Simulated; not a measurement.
Input file:

```yaml
crystal:
  lattice:
    - [3.1939439368, 0.0, 0.0]
    - [0.0, 3.1939439368, 0.0]
    - [0.0, 0.0, 4.4300519041]
  atoms:
    - { symbol: In, position: [0.5, 0.5, 0.5] }
    - { symbol: Ga, position: [0.0, 0.0, 0.0] }
    - { symbol: "N", position: [0.5, 0.0, 0.6903127744] }
    - { symbol: "N", position: [0.0, 0.5, 0.3096872256] }
basis:
  ecutwfc: 420
kpoints:
  mp_grid: { grid: [12, 12, 8] }
hamiltonian:
  xc: pbe
scf:
  occupations: { method: gaussian, width: 0.02 }
output:
  forces: true
  stress: true
  eigenvalues: true
```

Launched with
```bash
dft run input.yaml --threads 1 --pin off --max-ram 1331MiB --backend cpu --events-out ev --progress --plain --runs-dir out
```

Method: DFT PBE, scalar-relativistic, plane waves, PAW.

Abridged output (final results; tables in files aren't shown):

```
SCF 1 converged in 6 iterations: F = -10143.167054 eV  dr2 = 9.92e-9
SCF converged after 6 iterations
Free energy (F): -10143.167054 eV
Harris-Foulkes:  -10143.167054 eV  (|F-HF|=5.77e-10)
Internal energy: -10143.167054 eV  (E = F + TS)
E sigma→0 (E₀):  -10143.167054 eV
Fermi energy:    13.160023 eV
--- Per-component energies (eV) ---
  E_band       = 79.848858
  E_kinetic    = 643.625874
  E_local      = -3017.228029  (includes V_loc(G=0)·N_el)
  E_nonlocal   = 895.720424
  E_hartree    = 1320.419072
  E_xc         = -409.930199
  E_vxc        = -317.587261  (∫ρ·V_xc dr)
  E_paw        = -6407.110378  (= ΣΔE_a)
  E_vpaw       = -765.524005  (= ΣTr[D̂ρ^β])
  E_aug_tail   = 0.000080  (compensation charges beyond the density's cutoff)
  E_ewald      = -3168.663897
  E_smearing   =  0.000000  (= −TS)
--- Forces (eV/Å), atoms counted from 1 ---
  atom   1  In     0.00000000     0.00000000     0.00000000
  atom   2  Ga     0.00000000     0.00000000     0.00000000
  atom   3  N      0.00000000     0.00000000    11.66987394
  atom   4  N      0.00000000     0.00000000   -11.66987394
--- Stress (GPa, compression-positive) ---
       97.314211       0.000000       0.000000
        0.000000      97.314211       0.000000
        0.000000       0.000000      50.776124
  P = ⅓ Tr σ = 81.8015 GPa (818.015 kbar)
--- Band table (eV; the first three rows and the last of 140) ---
  k-point 0: bands = ["-4.6616", "-4.3645", "-1.7014", "-1.6746", "-1.6746", "-1.5491", "-1.4766", "-1.0673", "-1.0673", "-0.8169", "-0.2205", "2.0820", "6.7608", "9.2081", "9.2081", "12.8603", "12.9761", "12.9761", "13.2930", "16.2340", "19.9215", "21.6818"]
  k-point 1: bands = ["-4.6344", "-4.3564", "-1.7036", "-1.6610", "-1.6610", "-1.5402", "-1.4759", "-1.0872", "-1.0872", "-0.7923", "-0.2211", "1.8170", "7.0880", "9.2872", "9.2872", "12.2147", "12.8697", "12.8697", "13.9248", "16.3917", "19.9823", "21.6680"]
  k-point 2: bands = ["-4.5716", "-4.3310", "-1.7049", "-1.6239", "-1.6239", "-1.5249", "-1.4744", "-1.1396", "-1.1396", "-0.7056", "-0.2228", "1.2295", "7.8571", "9.4976", "9.4976", "11.3925", "12.5939", "12.5939", "14.7382", "16.7428", "20.0925", "21.6430"]
  k-point 139: bands = ["-3.6600", "-3.6600", "-1.6396", "-1.4668", "-1.4649", "-1.4649", "-1.4512", "-1.1076", "-1.0282", "-0.2554", "2.0452", "2.0452", "5.6229", "7.1928", "8.3440", "8.3440", "8.8584", "9.4946", "17.7124", "17.7124", "17.7334", "20.8410"]
```

The run converged.

The PBE single point behind this (4 atoms in its input) took 28 s of wall time on one thread (processor not recorded). The program was a development build.
